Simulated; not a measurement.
ZrN: strain energy, fitted

ZrN, P6_3/mmc, a = 3.163 Å, c = 5.440 Å. This isn't the usual stable structure of the compound. The program: PBEsol, PAW, 420 eV, Γ-centred 15×15×8 mesh on 4 atoms, Gaussian smearing 0.10 eV; no spin polarisation. Series: biaxial strain in the a-b plane, c and atoms relaxed; x is the strain in per cent. y is the free energy over the unstrained cell, V0 = 11.785 Å³/atom.

| x (%) | y (meV/atom) |
| --- | --- |
| -4.5 | ? |
| -3.0 | 39.96 |
| -1.5 | 9.80 |
| 0.0 | 0.00 |
| 1.5 | 9.64 |
| 3.0 | 37.74 |
| 4.5 | 83.01 |

Question: Fit y = c2 x² + c3 x³ to the other rows, turn c2 into a modulus, and predict the missing energy.

Answer: Least squares on the rows shown. y = 4.3079 x² − 0.045530 x³. In eV per unit strain² c2 is 43.08; M is the biaxial modulus (E = M V0 ε²): 43.08 × 160.2 / (11.785) = 586 GPa. At x = -4.5 the fit asked for gives 91.38 meV/atom. The run gave 92.37 meV/atom, so the fit is 0.99 meV/atom too low, 1.1 % of the span of the series, against an rms of 0.11 meV/atom on the fitted rows. The row lies outside the fitted range. With a term in x⁴ added, a fit to the same known rows predicts 90.50 meV/atom, further off still.

Wall times with 4 atoms in the input, where recorded: PBEsol single point, 6.1 s; PBEsol cell relaxation (6 runs), 27 to 53 s each. They ran on one thread (processor not recorded). The times give a sense of scale, and aren't a controlled comparison. The program was a development build.
